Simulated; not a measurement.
ZnCdS2 (P3m1) from a database of computed structures, relaxed with r2SCAN in a PAW code. The symmetry is P3m1 (No. 156, trigonal); conventional cell a = 3.965 Å, c = 6.577 Å, 22.38 Å³ an atom. Around Zn lie 4 S at 2.33–2.40 Å; around Cd lie 4 S at 2.50–2.53 Å; around S lie 3 Zn at 2.40 Å and 1 Cd at 2.53 Å; around S lie 1 Zn at 2.33 Å and 3 Cd at 2.50 Å.

The axes x, y and z are those of this cell:
```yaml
crystal:
  lattice:
    - [3.96492, 0.00000, 0.00000]
    - [-1.98246, 3.43372, 0.00000]
    - [0.00000, 0.00000, 6.57685]
  atoms:
    - { symbol: Zn, position: [0.00000, 0.00000, 0.99995] }
    - { symbol: Cd, position: [0.33333, 0.66667, 0.50667] }
    - { symbol: S, position: [0.33333, 0.66667, 0.89189] }
    - { symbol: S, position: [0.00000, 0.00000, 0.35349] }
```

Unstrained: With PBE the gap is 1.393 eV and direct, at Γ. The r2SCAN gap is direct at Γ: 1.884 eV. The HSE06 gap is direct at Γ: 2.489 eV. Meshes: PBE 12×12×4, r2SCAN 12×12×4, HSE06 6×6×4. Strains are changes of length per length. After each strain the atoms were relaxed again with r2SCAN within the symmetry that the strain leaves, so tilts or polar shifts that break it weren't tested; points keep the names that they have in the unstrained zone. Calculated for a static, non-magnetic cell.

Task: Estimate what epitaxial +4.86 % in the xy plane, free normal strain -3.51 % does to the gap.

Result: PBE: the gap goes from 1.393 to 1.350 eV (-0.043 eV); least and direct gap lie within 0.04 eV, so its kind isn't settled; with r2SCAN the top three valence levels at Γ, grouped 2+1 from the top over 249 meV, become 1+2 over 34 meV. r2SCAN: the gap goes from 1.884 to 1.823 eV (-0.061 eV). HSE06: the gap goes from 2.489 to 2.425 eV (-0.064 eV). The r2SCAN energy rises by 34.5 meV an atom.

Task: Estimate what isotropic +1.53 % on every length does to the gap.

Result: PBE: the gap goes from 1.393 to 1.272 eV (-0.121 eV); with r2SCAN the top three valence levels at Γ, grouped 2+1 from the top over 249 meV, become 2+1 over 224 meV. r2SCAN: the gap goes from 1.884 to 1.756 eV (-0.128 eV). HSE06: the gap goes from 2.489 to 2.354 eV (-0.135 eV). The r2SCAN energy rises by 9.4 meV an atom.

Task: Apply biaxial -2.16 % in x and y, z held. How far does the gap move, against the unstrained cell?

Result: PBE: the gap goes from 1.393 to 1.436 eV (+0.043 eV); with r2SCAN the top three valence levels at Γ, grouped 2+1 from the top over 249 meV, become 2+1 over 379 meV. r2SCAN: the gap goes from 1.884 to 1.928 eV (+0.044 eV). HSE06: the gap goes from 2.489 to 2.535 eV (+0.046 eV). The r2SCAN energy rises by 9.8 meV an atom.

Task: Estimate what isotropic +2.22 % on every length does to the gap.

Result: PBE: the gap goes from 1.393 to 1.218 eV (-0.175 eV); with r2SCAN the top three valence levels at Γ, grouped 2+1 from the top over 249 meV, become 2+1 over 212 meV. r2SCAN: the gap goes from 1.884 to 1.700 eV (-0.184 eV). HSE06: the gap goes from 2.489 to 2.294 eV (-0.195 eV). The r2SCAN energy rises by 19.4 meV an atom.

The runs are scalar-relativistic, without spin-orbit coupling.

The meshes of the hybrids are coarse, so their gaps aren't converged to the digits shown.

The splittings at Γ are without spin-orbit coupling, which regroups them where it is of like size or larger.

Wall-clock times with 4 atoms in the input: PBE single point (5 runs), 4.8 to 5.8 s each; r2SCAN single point (5 runs), 11 to 14 s each; HSE06 single point (5 runs), 87 to 98 s each. They ran on 4 threads of Arm Neoverse V1. Launch command: `dft run input.yaml --threads 4 --pin off --max-ram 4608MiB --backend cpu --events-out ev --progress --plain --runs-dir out`. Each time covers all that its run computed. The hosts were shared, so the times are rough. The program was a development build.
